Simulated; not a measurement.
InCl (Cmcm) from a database structure (r2SCAN+rVV10 geometry), in the program:

```xyz
4
Lattice="2.0948 -6.0586 0.0000 2.0948 6.0586 0.0000 0.0000 0.0000 4.4321" Properties=species:S:1:pos:R:3 pbc="T T T"
In    2.0948    1.3018    3.3241
In    2.0948   -1.3018    1.1080
Cl    2.0948   -4.1151    1.1080
Cl    2.0948    4.1151    3.3241
```

G0W0@r2SCAN with 423 empty bands, a screening cutoff of 140 eV and a 4×4×4 mesh (PAW, contour deformation) gives 2.180 eV over the mesh points, from an r2SCAN gap of 1.338 eV; it sums over 443 bands with 415 plane waves in the screening and a wave cutoff of 500 eV. G0W0 values are finite-basis, finite-mesh values. Spin-unpolarised throughout; all numbers are computed.

(1) Estimate the gap with empty bands 182, screening cutoff 80 eV.

(2) Estimate the gap with starting point LDA.

## Answers

(1) 2.044 eV (-0.136 eV), from a Kohn-Sham gap of 1.338 eV.

(2) 2.008 eV (-0.172 eV), from a Kohn-Sham gap of 1.150 eV.

No spin-orbit coupling is included; it can move band edges with weight on the heavy atoms by tenths of an eV.

With a shallow d shell on the cation, G0W0 converges slowly in bands and cutoff, so these values are in doubt.

Timing: 3 timed runs behind this (inputs of 4 atoms) needed 5.3 to 22 min of wall time each, on 2 threads of Arm Neoverse N1. Launch command: `dft run input.yaml --threads 2 --pin off --max-ram 3686MiB --backend cpu --events-out ev --progress --plain --runs-dir out`. The hosts were shared, and the program was a development build.
